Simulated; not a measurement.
The calculation used DFT PBE+D3(BJ), scalar-relativistic, plane waves, PAW. All cells share a 420 eV cutoff and Γ-centred k meshes spaced at most about 0.3 Å⁻¹ (2π included). No spin polarisation.

All energies are static (0 K, no zero-point motion).

Problem. Order these relaxed structures of ZnS by energy, lowest first, with the energy over the lowest of them.
A.

Space group P6_3/mmc (No. 194). a = 3.859 Å, b = 3.859 Å, c = 6.869 Å, α = 90.00°, β = 90.00°, γ = 120.00°
| atom | site | symmetry | x | y | z |
| --- | --- | --- | --- | --- | --- |
| Zn | 2b | -6m2 | 0.0000 | 0.0000 | 0.7500 |
| S | 2c | -6m2 | 0.6667 | 0.3333 | 0.7500 |

B.

Space group F-43m (No. 216). a = 5.376 Å, b = 5.376 Å, c = 5.376 Å, α = 90.00°, β = 90.00°, γ = 90.00°
```
atom  site  symmetry       x       y       z
  Zn    4a      -43m  0.0000  0.0000  0.0000
   S    4c      -43m  0.2500  0.2500  0.2500
```

Solution. B (0 meV/atom), A (295 meV/atom). Forms: B zinc blende type, F-43m; A P6_3/mmc. Counting S atoms around Zn (those within 1.25 times the shortest such distance or 1.15 times the sum of covalent radii, 1.27 where that leaves under three): B has Zn 4; A has Zn 3. Origin: A, invented; B, reached from a cell as deposited in COD, among other starts.

Cells relaxed within their symmetry can be saddle points. Some structure types and database cells were kept out of the candidates from the start, so a known form may be missing.
